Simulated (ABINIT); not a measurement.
The system is YRh.

```xyz
2
Lattice="3.4070 0.0000 0.0000 0.0000 3.4070 0.0000 0.0000 0.0000 3.4070" Properties=species:S:1:pos:R:3 pbc="T T T"
Rh    0.0000    0.0000    0.0000
Y     1.7035    1.7035    1.7035
```

| Property | Result |
| --- | --- |
| Program | ABINIT 10.8.3 (patched build) |
| Task | single point |
| Functional | PBE |
| Potentials or basis | JTH PAW PBE v2.0 |
| Cutoff | 435 eV |
| k mesh | 8 × 8 × 8 |
| Occupations | fermi-dirac, width 0.05 eV |
| Spin | no spin polarisation |

On this cell: pressure 2.6 GPa; largest force zero by symmetry; band gap on the k mesh none (metal or under the smearing width).

The same run follows on a disturbed copy (atoms moved at random, drawn with an rms of 0.05 Å):

```xyz
2
Lattice="3.4070 0.0000 0.0000 0.0000 3.4070 0.0000 0.0000 0.0000 3.4070" Properties=species:S:1:pos:R:3 pbc="T T T"
Rh   -0.0132   -0.0447    0.0253
Y     1.6806    1.6786    1.6771
```

**Question.** What does the disturbed cell give?

**Answer.** The energy (extrapolated to zero smearing) moves by +2.9 meV/atom; pressure 2.8 GPa; largest force 0.212 eV/Å; band gap on the k mesh none (metal or under the smearing width).

Forces in eV/Å, atoms in the order of the input:
```
Rh  -0.035  0.075 -0.196
Y    0.035 -0.075  0.196
```

Stress tensor (GPa, compression positive):
```
 2.79 -0.01  0.03
-0.01  2.83 -0.03
 0.03 -0.03  2.70
```

Timing: of two timed runs behind this (PBE single point; inputs of 2 atoms), the shorter needed 22 s of wall time and the longer 2.4 min, on one thread of Arm Neoverse V1. Launch command: `abinit run.abi > log 2>&1`. The hosts were shared with other jobs.
